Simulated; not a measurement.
# TaP (I4_1md): further runs, part 2 of 2

## (3) Relaxation of cell and atoms, PBE+D4

input.yaml

```yaml
crystal:
  lattice:
    - [-1.6624996, 1.6624996, 5.70069652]
    - [1.6624996, -1.6624996, 5.70069652]
    - [1.6624996, 1.6624996, -5.70069652]
  atoms:
    - { symbol: Ta, position: [0.74958442, 0.74958442, 0.0] }
    - { symbol: Ta, position: [0.49958442, 0.99958442, 0.5] }
    - { symbol: P, position: [0.16641757, 0.16641757, 0.0] }
    - { symbol: P, position: [0.91641757, 0.41641757, 0.5] }
hamiltonian:
  xc: pbe
  pseudopotentials: { kind: paw }
  dispersion: d4
kpoints:
  mp_grid: { grid: [11, 11, 11] }
scf:
  occupations: { method: fermi_dirac, width: 0.05 }
output:
  forces: true
  stress: true
  write_density: true
  write_potential: true
  elf: true
  volumetric_format: npy
relax:
  f_tol: 0.01
  max_steps: 40
  cell: { stress_tol: 0.05 }
```

Potentials or basis: built-in PAW.

Started as:

```
$ dft run input.yaml --threads 2 --pin off --max-ram 5632MiB --backend cpu --events-out ev --progress --plain --runs-dir out
```

What it wrote:

```text
Warning: RAYON_NUM_THREADS=2 ignored (pool sized by the plan → 2); use --threads N
basis.fft_grid_basis auto: the FFT boxes are laid along the combinations [[1, -1, 0], [0, 1, 0], [1, 0, 1]] of the cell's own vectors, 4.702, 6.167 and 3.325 Å long. The dense box has 32×45×24 points. Along the cell's own vectors, as sized, it would have 45×45×45, 2.64 times as many. Of the 8 symmetry operations that the crystal satisfies within crystal.symmetry.tolerance (time reversal apart; of a slab, those that keep its plane) the dense box along the cell's own vectors carries 8, and the one as laid loses 7 of those. basis.fft_grid_basis: typed keeps the cell's own vectors: state it where this run's energies or levels are differenced outside the engine with another run's, or held beside a run that keeps those vectors. Those combinations have planes normal to reciprocal vector 3, as the cell's own vectors have. Each planar average written beside output.write_density, output.write_potential has a row for each plane of the box: 24. The volumetric files lie along those combinations, not along the cell's own vectors: a cube or XSF file states them, and fields.json those of NumPy files.
Engine: dft, x86_64-unknown-linux-gnu
Pseudopotentials: kind: paw
Pseudopotential: Ta, paw, valence charge 13, recommended cutoff 420 eV (normal), Ta.paw
Pseudopotential: P, paw, valence charge 5, recommended cutoff 420 eV (normal), P.paw
Functional definition: PBE
  parameter kappa = 0.804
  parameter beta = 0.06672455060314922
[... 102 lines left out ...]
  k-point 125: bands = ["-51.7198", "-51.7195", "-18.3223", "-18.2929", "-18.2716", "-18.2614", "-18.1508", "-18.1340", "3.6728", "3.6991", "11.5411", "11.6555", "12.6563", "12.9884", "13.2381", "13.6818", "14.9474", "15.5063", "17.3176", "18.1856", "18.6684", "19.1253"]
--- Relaxed structure (4 steps of the walk, 4 accepted, 1 SCFs on fresh bases) ---
  F+E_penalty+E_count = -21381.35554119 eV   max|allowed force component| = 3.942e-3 eV/Å   (the final SCF, on the basis selected at the relaxed cell)
  cell:  # Å, volume = 62.3075 Å³
    - [-1.659350281922979, 1.659350281922979, 5.657233111902665]
    - [1.659350281922979, -1.659350281922979, 5.657233111902665]
    - [1.659350281922979, 1.659350281922979, -5.657233111902665]
  atoms:
    - { symbol: Ta, position: [0.7494043823450102, 0.7494043823450102, 5.605492685401329e-34] }
    - { symbol: Ta, position: [0.4994043823450101, 0.9994043823450103, 0.5000000000000001] }
    - { symbol: P, position: [0.16659760765498968, 0.16659760765498968, -8.262318472254493e-35] }
    - { symbol: P, position: [0.9165976076549897, 0.41659760765498977, 0.5] }
```

rho_z.tsv:

```text
# z_ang	rho[e/angstrom^3]
# format = dft-planar-average/11
# lattice	-1.659350282	1.659350282	5.657233112
# lattice	1.659350282	-1.659350282	5.657233112
# lattice	1.659350282	1.659350282	-5.657233112
# sites	4
# site	73	0.000000000	0.000000000	8.479110572
# site	73	1.659350282	-0.000000000	5.650494016
# site	15	-0.000000000	-0.000000000	1.884963005
# site	15	0.000000000	1.659350282	4.713579561
0.000000	5.854849e-1
0.255193	5.850243e-1
0.510386	5.831735e-1
0.765580	5.792852e-1
1.020773	5.738914e-1
1.275966	5.690297e-1
[... 16 lines left out ...]
5.614250	5.831735e-1
5.869443	5.850243e-1
```

v_z.tsv:

```text
# z_ang	v_es[eV]	v_tot[eV]
# format = dft-planar-average/11
# xc	pbe
# density_cutoff_ev	1680
# datasets	Ta=:simpson_from_first_knot:soft	P=:simpson_from_first_knot:soft
# lattice	-1.659350282	1.659350282	5.657233112
# lattice	1.659350282	-1.659350282	5.657233112
# lattice	1.659350282	1.659350282	-5.657233112
# sites	4
# site	73	0.000000000	0.000000000	8.479110572
# site	73	1.659350282	-0.000000000	5.650494016
# site	15	-0.000000000	-0.000000000	1.884963005
# site	15	0.000000000	1.659350282	4.713579561
0.000000	5.432890e0	-6.976988e0
0.255193	5.510687e0	-6.883738e0
0.510386	5.732342e0	-6.625136e0
0.765580	6.056609e0	-6.262796e0
1.020773	6.401007e0	-5.894523e0
1.275966	6.662723e0	-5.624258e0
[... 16 lines left out ...]
5.614250	5.732342e0	-6.625136e0
5.869443	5.510687e0	-6.883738e0
```

It took 31 s on 2 threads of Intel Xeon Platinum 8375C at 2.90GHz (Ice Lake), shared host; peak memory 0.58 GiB.

Results:

| Item | Value |
| --- | --- |
| Free energy | -21381.3555 eV |
| Relaxed volume | 15.58 Å³/atom |
| Relaxed cell | a = 6.125 Å, b = 6.125 Å, c = 6.125 Å, α = 148.56°, β = 148.56°, γ = 45.06° |
| Space group after relaxing (to 0.05 Å) | I4_1md (No. 109) |
| Energy gained by relaxing | 1.4 meV/atom |
| Ionic steps | 5 |
| Pressure after relaxing | 0.0 GPa |
| Largest force after relaxing | 0.004 eV/Å |
| Band gap on the k mesh | none (metal or under the smearing width) |

Forces in eV/Å, atoms in the order of the input:
```
Ta   0.000  0.000 -0.004
Ta   0.000  0.000 -0.004
P    0.000  0.000  0.004
P    0.000  0.000  0.004
```

The path:
```csv
step,energy change (eV),largest force (eV/Å),volume (Å³)
1,0.0000,0.0127,63.02
2,-0.0018,0.0265,61.76
3,-0.0060,0.0032,62.32
4,-0.0060,0.0039,62.31
5,-0.0058,0.0039,62.31
```

Final structure:
```
Ta P
1.0
    -1.65935    1.65935    5.65723
     1.65935   -1.65935    5.65723
     1.65935    1.65935   -5.65723
Ta P
2 2
Direct
  0.74940 0.74940 0.00000
  0.49940 0.99940 0.50000
  0.16660 0.16660 0.00000
  0.91660 0.41660 0.50000
```

Caveat: the plane-wave basis is chosen anew once the cell has moved, so the energies of steps on either side of that aren't comparable; pairwise dispersion overbinds metals, which lowers pressure and volume. The run has no spin-orbit coupling, so splittings on Ta are missing.

## (4) Relaxation of cell and atoms, PBEsol+D3(BJ)

input.yaml: that of step 3 with these lines changed.

```diff
@@ -11,5 +11,5 @@
 hamiltonian:
-  xc: pbe
+  xc: pbesol
   pseudopotentials: { kind: paw }
-  dispersion: d4
+  dispersion: d3bj
 kpoints:
@@ -21,6 +21,2 @@
   stress: true
-  write_density: true
-  write_potential: true
-  elf: true
-  volumetric_format: npy
 relax:
```

Started as:

```
$ dft run input.yaml --threads 2 --pin off --max-ram 5632MiB --backend cpu --events-out ev --progress --plain --runs-dir out
```

Wall time 29 s (2 threads of Intel Xeon Platinum 8375C at 2.90GHz (Ice Lake), shared host); peak memory 0.56 GiB.

The run converged. Its results:

```yaml
Free_energy: -21099.6274 eV
Relaxed_volume: 15.00 Å³/atom
Relaxed_cell: a = 6.031 Å, b = 6.031 Å, c = 6.031 Å, α = 148.40°, β = 148.40°, γ = 45.29°
Space_group_after_relaxing_to_0.05_Å: I4_1md (No. 109)
Energy_gained_by_relaxing: 25.3 meV/atom
Ionic_steps: 6
Pressure_after_relaxing: 0.0 GPa
```

Forces on the atoms (eV/Å):
```
Ta   0.000  0.000 -0.003
Ta   0.000  0.000 -0.003
P    0.000  0.000  0.003
P    0.000  0.000  0.003
```

Step by step:
```tsv
step	energy change (eV)	largest force (eV/Å)	volume (Å³)
1	0.0000	0.0129	63.02
2	-0.0360	0.0086	57.79
3	-0.1013	0.0032	60.18
4	-0.1018	0.0024	60.02
5	-0.1018	0.0028	60.01
6	-0.1010	0.0028	60.01
```

Final structure:
```
CELL_PARAMETERS angstrom
-1.64178 1.64178 5.56580
1.64178 -1.64178 5.56580
1.64178 1.64178 -5.56580
ATOMIC_POSITIONS crystal
Ta 0.74919 0.74919 0.00000
Ta 0.49919 0.99919 0.50000
P 0.16681 0.16681 0.00000
P 0.91681 0.41681 0.50000
```

Caveat: the plane-wave basis is chosen anew once the cell has moved, so the energies of steps on either side of that aren't comparable; the PAW data sets come from PBE, with cores solved anew for the run's functional, which leaves a small shift of forces and pressure.

## (5) Overview

```tsv
level	gap on the mesh (eV)	pressure (GPa)	relaxed volume (Å³/atom)
PBE+D3(BJ)	none	0.0	15.41
PBE+D4	none	0.0	15.58
PBEsol+D3(BJ)	-	0.0	15.00
```

Alike in all rows: task relaxation of cell and atoms; potentials or basis built-in PAW; no spin polarisation; cell relaxed; k mesh 11 × 11 × 11; cutoff (eV) 420; smearing fermi-dirac 0.05 eV.

Caveats: the plane-wave basis is chosen anew once the cell has moved, so the energies of steps on either side of that aren't comparable; pairwise dispersion overbinds metals, which lowers pressure and volume (some runs); the PAW data sets come from PBE, with cores solved anew for the run's functional, which leaves a small shift of forces and pressure (some runs).

Total energies depend on the potentials used, so only differences within one code and one set of settings carry meaning.
